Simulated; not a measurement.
# ScBi under pressure: fit and missing row

ScBi, Fm-3m, a = 6.032 Å. The structure is a Materials Project entry; whether it is the stable form wasn't checked. The program: PBE, PAW, 420 eV, Γ-centred 12×12×12 mesh on 2 atoms, Gaussian smearing 0.10 eV; no spin polarisation. Cell and atoms are relaxed at each pressure, and no other structure is tried, so the rows at high pressure may lie past a change of phase.

| V (Å³/atom) | P (GPa) |
| --- | --- |
| ? | 40.05 |
| 22.062 | 19.98 |
| 24.073 | 10.00 |
| 25.485 | 5.00 |
| 26.567 | 1.99 |
| 27.428 | 0.00 |
| 28.472 | -2.01 |

Question: Take V0 = 27.428 Å³/atom, fit the third-order Birch–Murnaghan form to the other rows, and predict the missing volume.

Answer: With the Eulerian strain f = ½[(V0/V)^(2/3) − 1] and y = P/[3f(1 + 2f)^(5/2)], the form is the line y = B0 + 1.5 B0 (B0′ − 4) f. Rows (f, y): 0.07810, 59.3; 0.04544, 59.0; 0.02510, 58.7; 0.01075, 58.5; -0.01230, 58.0. Means f = 0.02942, y = 58.700; Σ(Δf)² = 0.004734, ΣΔfΔy = 0.06695; the slope is their ratio. y = 58.28 + 14.14 f GPa, so B0 = 58.3 GPa and B0′ = 4 + 2 × (14.14)/(3 × 58.28) = 4.16. P = 40.05 GPa is met at f = 0.12647 (y = 60.07), so V = V0 (1 + 2f)^(−3/2) = 19.557 Å³/atom. The run gave 19.538 Å³/atom, so the fit is 0.019 Å³/atom too high, 0.21 % of the span of the series, against an rms of 0.003 Å³/atom on the fitted rows. The row lies outside the fitted range. A fourth-order term fitted to the same rows gives P = 39.78 GPa at this row's volume (the line 40.24, the run 40.05), no gain.

The mesh isn't the same in all rows (12×12×12, 14×14×14). Spin–orbit coupling is left out, which can shift energies with elements as heavy as these.

Run times: 7 of the runs behind this (inputs of 2 atoms) took 9.9 to 24 s of wall time each (median 12 s), on one thread of Arm Neoverse N1 (where recorded). For example: PBE cell relaxation, 24 s. Launch command of the longest: `dft run input.yaml --threads 1 --pin off --max-ram 2560MiB --backend cpu --events-out ev --progress --plain --runs-dir out`. Some hosts were shared, so the times are rough. The program was a development build.
